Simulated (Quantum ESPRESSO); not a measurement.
# MoS2 (R3m) in Quantum ESPRESSO: a series of runs, part 2 of 2

Quantum ESPRESSO 7.5. Earlier steps stand in the parts before.

### Step 3. Single point, PBE+U, collinear spin, ferromagnetic start

Contents of pw.in:

```
&CONTROL
  calculation = 'scf'
  prefix = 'pwscf'
  outdir = './tmp'
  pseudo_dir = './pseudo'
  tprnfor = .true.
  tstress = .true.
  disk_io = 'nowf'
/
&SYSTEM
  ibrav = 0
  nat = 3
  ntyp = 2
  ecutwfc = 45
  ecutrho = 360
  nbnd = 23
  occupations = 'smearing'
  smearing = 'gaussian'
  degauss = 0.00367493
  nspin = 2
  starting_magnetization(1) = 0.1429
  starting_magnetization(2) = 0
/
&ELECTRONS
  conv_thr = 1.2d-07
  electron_maxstep = 100
  mixing_beta = 0.7
  mixing_ndim = 20
/
ATOMIC_SPECIES
Mo    95.9500 mo_pbe_v1.uspp.F.UPF
S     32.0600 s_pbe_v1.4.uspp.F.UPF
CELL_PARAMETERS angstrom
   1.5814998900    0.9130793900    6.1233282100
  -1.5814998900    0.9130793900    6.1233282100
   0.0000000000   -1.8261587800    6.1233282100
ATOMIC_POSITIONS crystal
Mo     0.0000000000    0.0000000000    0.0000000000
S      0.7484000000    0.7484000000    0.7484000000
S      0.5849000000    0.5849000000    0.5849000000
K_POINTS automatic
7 7 7 0 0 0
HUBBARD {ortho-atomic}
U Mo-4d 6.0
```

Potentials or basis: GBRV 1.5 PBE.

The run is started by

```sh
> OMP_NUM_THREADS=1 mpirun -n 2 pw.x -nk 2 -in pw.in > pw.out
```

pw.out:

```text
This program is part of the open-source Quantum ESPRESSO suite
     for quantum simulation of materials; please cite
[... 13 lines left out ...]
     --------------------
     sticks:   dense  smooth     PW     G-vecs:    dense   smooth      PW
     Sum        2013    1001    339                41355    14653    2813

     Using Slab Decomposition

     bravais-lattice index     =            0
     lattice parameter (alat)  =      12.0750  a.u.
     unit-cell volume          =     358.0248 (a.u.)^3
     number of atoms/cell      =            3
     number of atomic types    =            2
     number of electrons       =        26.00
     number of Kohn-Sham states=           23
     kinetic-energy cutoff     =      45.0000  Ry
     charge density cutoff     =     360.0000  Ry
     scf convergence threshold =      1.2E-07
     mixing beta               =       0.7000
     number of iterations used =           20  plain     mixing
     Exchange-correlation=  SLA  PW   PBX  PBC
                           (   1   4   3   4   0   0   0)
     Hubbard projectors: ortho-atomic
     Hubbard parameters of DFT+U (Dudarev formulation) in eV:
     U(Mo-4d) =  6.0000

     Internal variables: lda_plus_u =T, lda_plus_u_kind = 0

     Internal variables: orbital_resolved =F, hub_pot_fix =F, apply_U = F

     celldm(1)=  12.075040  celldm(2)=   0.000000  celldm(3)=   0.000000
     celldm(4)=   0.000000  celldm(5)=   0.000000  celldm(6)=   0.000000

     crystal axes: (cart. coord. in units of alat)
               a(1) = (   0.247502   0.142896   0.958292 )
               a(2) = (  -0.247502   0.142896   0.958292 )
               a(3) = (   0.000000  -0.285791   0.958292 )

     reciprocal axes: (cart. coord. in units 2 pi/alat)
               b(1) = (  2.020182  1.166353  0.347841 )
               b(2) = ( -2.020182  1.166353  0.347841 )
               b(3) = ( -0.000000 -2.332706  0.347841 )

     PseudoPot. # 1 for Mo read from file:
     mo_pbe_v1.uspp.F.UPF
     Pseudo is Ultrasoft + core correction, Zval = 14.0
     Generated by new atomic code, or converted to UPF format
     Using radial grid of  889 points,  6 beta functions with:
                l(1) =   0
                l(2) =   0
                l(3) =   1
                l(4) =   1
                l(5) =   2
                l(6) =   2
     Q(r) pseudized with  6 coefficients,  rinner =    1.000   1.000   1.000
[... 309 lines left out ...]
     atom   2 (R=0.153)  charge=  4.0903  magn= -0.1409
     atom   3 (R=0.153)  charge=  4.0900  magn= -0.1422

     End of self-consistent calculation

     =================== HUBBARD OCCUPATIONS ===================
     ------------------------ ATOM    1 ------------------------
     Tr[ns(  1)] (up, down, total) =   3.59322  1.25904  4.85226
     Atomic magnetic moment for atom   1 =   2.33418
     SPIN  1
     eigenvalues:
       0.515  0.515  0.812  0.812  0.940
     eigenvectors (columns):
       0.000 -0.000 -0.000  0.000  1.000
       0.294 -0.956 -0.001  0.000 -0.000
       0.956  0.294  0.000  0.001 -0.000
      -0.001 -0.000  0.436  0.900 -0.000
      -0.000  0.001 -0.900  0.436 -0.000
     occupation matrix ns (before diag.):
       0.940 -0.000 -0.000 -0.000 -0.000
      -0.000  0.515 -0.000  0.000  0.000
[... 6 lines left out ...]
     eigenvectors (columns):
      -1.000 -0.000  0.000  0.000  0.000
      -0.000  0.001 -0.001 -0.291 -0.957
      -0.000 -0.001 -0.001 -0.957  0.291
      -0.000 -0.479 -0.878  0.001 -0.000
      -0.000  0.878 -0.479  0.000  0.001
     occupation matrix ns (before diag.):
       0.103 -0.000 -0.000 -0.000 -0.000
      -0.000  0.390 -0.000  0.000 -0.000
      -0.000 -0.000  0.390 -0.000  0.000
      -0.000  0.000 -0.000  0.188  0.000
      -0.000 -0.000  0.000  0.000  0.188

     Number of occupied Hubbard levels =    4.8523

 ------ SPIN UP ------------

          k = 0.0000 0.0000 0.0000 (  1813 PWs)   bands (ev):

   -50.7016 -24.9592 -24.7966 -24.7966  -3.9558  -2.0247   2.7407   5.6100
     5.6100   8.2567   8.4764   8.4764  10.1492  13.1684  13.1684  13.2555
    13.2555  16.1556  19.3132  19.4315  21.2350  21.2350  23.2131
[... 255 lines left out ...]
   -50.6913 -24.9435 -24.8813 -24.8159  -3.4528  -2.2877   3.5691   5.2158
     6.0414   7.0965   8.0724   9.0500   9.3174  12.5580  12.6772  12.9390
    13.7734  17.4967  20.1726  20.6695  21.2147  21.9841  22.2900

 ------ SPIN DOWN ----------

          k = 0.0000 0.0000 0.0000 (  1813 PWs)   bands (ev):

   -49.3067 -23.5539 -23.1875 -23.1875  -3.9997  -2.1893   4.8392   8.9687
     8.9687   9.2808   9.2808  10.0448  12.8346  13.8469  13.8469  15.0959
    15.0959  17.0256  19.4513  20.1056  21.3212  21.3212  23.2327
[... 255 lines left out ...]
   -49.3003 -23.5360 -23.2690 -23.2055  -3.4797  -2.4177   6.3063   7.4501
     8.0608   8.8516   9.0710   9.2448  13.1107  13.8225  14.4802  14.8602
    15.2724  18.3636  20.3975  20.7352  21.3227  22.0601  22.5246

     the Fermi energy is    11.5650 ev

!    total energy              =    -187.13322521 Ry
     estimated scf accuracy    <       0.00000010 Ry
     smearing contrib. (-TS)   =      -0.00005666 Ry
     internal energy E=F+TS    =    -187.13316855 Ry

     The total energy is F=E-TS. E is the sum of the following terms:
     one-electron contribution =     -90.03416960 Ry
     hartree contribution      =      56.65674638 Ry
     xc contribution           =     -36.60959405 Ry
     ewald contribution        =    -117.52855811 Ry
     Hubbard energy            =       0.38240683 Ry

     total magnetization       =     2.00 Bohr mag/cell
     absolute magnetization    =     2.68 Bohr mag/cell

     convergence has been achieved in  11 iterations

     negative rho (up, down):  0.000E+00 8.123E-04

     Forces acting on atoms (cartesian axes, Ry/au):

     atom    1 type  1   force =     0.00000000   -0.00000000    0.00057175
     atom    2 type  2   force =     0.00000000   -0.00000000    0.08858028
     atom    3 type  2   force =     0.00000000   -0.00000000   -0.08915204

     Total force =     0.125678     Total SCF correction =     0.000466

     Computing stress (Cartesian axis) and pressure

     negative rho (up, down):  0.000E+00 8.123E-04
          total   stress  (Ry/bohr**3)                   (kbar)     P=      283.18
   0.00213025   0.00000000   0.00000000          313.37        0.00        0.00
  -0.00000000   0.00213025   0.00000000           -0.00      313.37        0.00
  -0.00000000   0.00000000   0.00151454           -0.00        0.00      222.80

=------------------------------------------------------------------------------=
   JOB DONE.
=------------------------------------------------------------------------------=
```

Run time: 88 s. Hardware: 2 MPI ranks of Intel Xeon Platinum 8488C (Sapphire Rapids), shared host; peak memory 0.48 GiB.

Results:

| Property | Result |
| --- | --- |
| Free energy | -2546.0772 eV |
| Pressure | 28.3 GPa |
| Largest force | 2.292 eV/Å |
| Band gap on the k mesh | none (metal or under the smearing width) |
| Net moment | 2.00 μB per cell |
| Absolute moment | 2.68 μB per cell |
| Site moments | Mo +1.65; S -0.14 μB |
| Valence electrons inside the program's atomic spheres | Mo 10.73; S 4.09 |

Forces in eV/Å, atoms in the order of the input:
```
Mo   0.000  0.000  0.015
S    0.000  0.000  2.277
S    0.000  0.000 -2.292
```

Eigenvalues of the final occupation matrices:
```csv
site,spin,trace,eigenvalues
Mo 1 4d,1,3.59,0.51 0.51 0.81 0.81 0.94
Mo 1 4d,2,1.26,0.10 0.19 0.19 0.39 0.39
```

Caveat: the k mesh is coarse; the pressure on the cell as given is tens of GPa; forces of over 1 eV/Å show positions far from the minimum, so gaps and moduli don't describe the material at rest. The state reached can hang on the start; a lower one may exist.

### Step 4. Single point, PBE+U, collinear spin, ferromagnetic start

pw.in: that of step 3 with these lines changed.

```diff
@@ -43,2 +43,2 @@
 HUBBARD {ortho-atomic}
-U Mo-4d 6.0
+U Mo-4d 8.0
```

The run is started by

```sh
> OMP_NUM_THREADS=1 mpirun -n 2 pw.x -nk 2 -in pw.in > pw.out
```

Run time: 90 s. Hardware: 2 MPI ranks of Intel Xeon Platinum 8488C (Sapphire Rapids), shared host; peak memory 0.48 GiB.

The run converged. Its results:

| Item | Value |
| --- | --- |
| Free energy | -2544.4137 eV |
| Pressure | 32.0 GPa |
| Largest force | 2.714 eV/Å |
| Band gap on the k mesh | none (metal or under the smearing width) |
| Net moment | 2.00 μB per cell |
| Absolute moment | 3.16 μB per cell |
| Site moments | Mo +1.85; S -0.24 μB |
| Valence electrons inside the program's atomic spheres | Mo 10.74; S 4.10 |

Forces on the atoms (eV/Å):
```
Mo   0.000  0.000  0.019
S    0.000  0.000  2.695
S    0.000  0.000 -2.714
```

Stress tensor (GPa, compression positive):
```
35.15  0.00  0.00
 0.00 35.15  0.00
 0.00  0.00 25.82
```

Levels at points of the mesh, in eV from the Fermi level:
Spin up:
| k point | band 11 | band 12 | band 13 | band 14 | band 15 | band 16 | band 17 | band 18 |
| --- | --- | --- | --- | --- | --- | --- | --- | --- |
| (0.00, 0.00, 0.00) | -2.89 | -2.89 | -0.99 | 1.92 | 1.92 | 1.98 | 1.98 | 4.93 |
Spin down:
| k point | band 10 | band 11 | band 12 | band 13 | band 14 | band 15 |
| --- | --- | --- | --- | --- | --- | --- |
| (0.00, 0.00, 0.00) | -1.73 | -1.73 | -1.20 | 2.37 | 2.97 | 2.97 |

Eigenvalues of the final occupation matrices:
```tsv
site	spin	trace	eigenvalues
Mo 1 4d	1	3.73	0.54 0.54 0.85 0.85 0.95
Mo 1 4d	2	1.10	0.08 0.15 0.15 0.35 0.35
```

Caveat: the k mesh is coarse; the pressure on the cell as given is tens of GPa; forces of over 1 eV/Å show positions far from the minimum, so gaps and moduli don't describe the material at rest. The state reached can hang on the start; a lower one may exist.

### Step 5. The runs side by side

```csv
U,gap on the mesh (eV),pressure (GPa),moment (μB),largest force (eV/Å)
Mo d U = 4 eV,0.89,9.1,0.00,1.28
Mo d U = 6 eV,none,28.3,2.00,2.29
Mo d U = 8 eV,none,32.0,2.00,2.71
```

Alike in all rows: task single point; level PBE+U; potentials or basis GBRV 1.5 PBE; spin collinear, ferromagnetic start; cell as given; k mesh 7 × 7 × 7; cutoff (eV) 612; smearing gaussian 0.05 eV.

On the cell as given the gap runs from zero (PBE+U) to 0.89 eV (PBE+U).

Caveats: forces of over 1 eV/Å show positions far from the minimum, so gaps and moduli don't describe the material at rest; the pressure on the cell as given is tens of GPa (some runs); an odd mesh through Γ misses points on the zone boundary, where band edges often lie (some runs).

Absolute energies hang on the potentials; compare differences alone.
